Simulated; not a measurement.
A plane-wave DFT run (scalar-relativistic PAW potentials unless the input names others): input and command.

```yaml
crystal:
  lattice:
    - [2.7493979127, 2.7493979127, 0.0]
    - [-2.8685052206, 2.8685052206, 0.0]
    - [0.0, 0.0, 5.8276779197]
  atoms:
    - { symbol: ALx, position: [0.0, 0.0, -0.0030710379] }
    - { symbol: Al, position: [0.5, 0.5, 0.4969289621] }
    - { symbol: As, position: [0.5, 0.0, 0.2530710379] }
    - { symbol: As, position: [0.0, 0.5, 0.7530710379] }
basis:
  ecutwfc: 420
kpoints:
  mp_grid: { grid: [8, 8, 6] }
hamiltonian:
  xc: pbe
scf:
  occupations: { method: gaussian, width: 0.02 }
  max_iter: 50
output:
  forces: true
  eigenvalues: true
  stress: true
```

```bash
dft run input.yaml --threads 1 --pin off --max-ram 2560MiB --backend cpu --events-out ev --progress --plain --runs-dir out
```

Problem. What will the program do with this input?

Solution. The program refuses it, because of an unknown element (crystal.atoms[0].symbol: "Al" → "ALx"). With the sound run's settings it is accepted.

Abridged log:
```
Error: YAML parse error: error: line 7 column 17: `ALx` is not an element symbol (H … Og, case-exact)
 --> <input>:7:17
  |
5 |     - [0.0, 0.0, 5.8276779197]
6 |   atoms:
7 |     - { symbol: ALx, position: [0.0, 0.0, -0.0030710379] }
  |                 ^ `ALx` is not an element symbol (H … Og, case-exact)
8 |     - { symbol: Al, position: [0.5, 0.5, 0.4969289621] }
9 |     - { symbol: As, position: [0.5, 0.0, 0.2530710379] }
  |
```